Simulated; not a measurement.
Magnetic states of Ti2FeS4

```yaml
crystal:
  lattice:
    - [6.66979, -1.71850, 0.00000]
    - [6.66979, 1.71850, 0.00000]
    - [-5.29463, 0.00000, 10.66395]
  atoms:
    - { symbol: Ti, position: [0.25000, 0.25000, 0.12500] }
    - { symbol: Ti, position: [0.75000, 0.75000, 0.37500] }
    - { symbol: Fe, position: [0.00000, 0.00000, 0.00000] }
    - { symbol: S, position: [0.37500, 0.37500, 0.02083] }
    - { symbol: S, position: [0.62500, 0.62500, 0.47917] }
    - { symbol: S, position: [0.87500, 0.87500, 0.27083] }
    - { symbol: S, position: [0.12500, 0.12500, 0.22917] }
    - { symbol: Ti, position: [0.25000, 0.25000, 0.62500] }
    - { symbol: Ti, position: [0.75000, 0.75000, 0.87500] }
    - { symbol: Fe, position: [0.00000, 0.00000, 0.50000] }
    - { symbol: S, position: [0.37500, 0.37500, 0.52084] }
    - { symbol: S, position: [0.62500, 0.62500, 0.97917] }
    - { symbol: S, position: [0.87500, 0.87500, 0.77083] }
    - { symbol: S, position: [0.12500, 0.12500, 0.72917] }
```

Computed with plane-wave PAW DFT: r2SCAN, 500 eV cutoff, 7×7×2 Γ-centred mesh, fermi-dirac occupations of width 0.050 eV. The atoms are fixed and numbered as listed; spin is collinear, without spin-orbit coupling.

The cycle has several fixed points for this cell. Moments (μB):

| state | Ti1 | Ti2 | Fe3 | Ti8 | Ti9 | Fe10 | other atoms together | size of the net moment a cell |
| --- | --- | --- | --- | --- | --- | --- | --- | --- |
| A | -0.27 | 0.27 | 3.11 | 0.27 | -0.27 | -3.11 | 0.00 | 0.00 |
| B | 0.00 | 0.00 | 0.00 | 0.00 | 0.00 | 0.00 | 0.00 | 0.00 |
| C | -0.46 | -0.46 | 3.12 | -0.46 | -0.46 | 3.12 | 0.43 | 4.43 |

Site moments are taken in small spheres that don't touch (radius about 0.4 of the atom's shortest bond), so those of the magnetic atoms read low, and they needn't add up to the net moment. State B was run without spin polarisation.

Problem. Rank the states by energy at zero smearing.

Solution. State C (antiparallel, not compensated) comes first by a margin too small to trust; A (antiparallel, compensated) lies 4.6 meV above it, B (without moments) lies 174 meV above it, all counted an atom of the cell. The two lowest differ by only 10.6 meV for each atom with a column above, which mesh or functional could overturn.

Problem. Which states have a gap on the mesh, and what pressure does each exert on this cell?

Solution. A: no gap, -3.8 GPa; B: no gap, -9.7 GPa; C: no gap, -3.5 GPa (positive in compression). Moments take up room: without them the pressure is lower, so that state wants a smaller cell.

Problem. What does magnetism gain here?

Solution. 174 meV an atom of the cell against state B, which has none. In a metal like this the level decides whether moments form at all, so this is no ordering energy.

The cell is that of a Crystallography Open Database entry, unchanged but doubled along one cell vector so that moments can oppose. Note on the entry: the entry's cell lengths or inner coordinates differ somewhat from later room-temperature determinations.

Caveats: only orders that fit this cell and collinear spins were tried, so the true order may need a larger cell or canted moments; atoms and cell are not relaxed, and each state would relax in its own way; semilocal functionals without U often misplace the states of 3d oxides, halides and chalcogenides; a gapless lowest state in a 3d oxide, halide or chalcogenide is often a failure of the level, in order as well as gap; r2SCAN overestimates the moments and magnetic energies of itinerant metals, and can make a paramagnetic metal magnetic; the k mesh is coarse, so differences of a few meV are uncertain where a state is a metal; one start a pattern, so a lower state of the same pattern may exist.
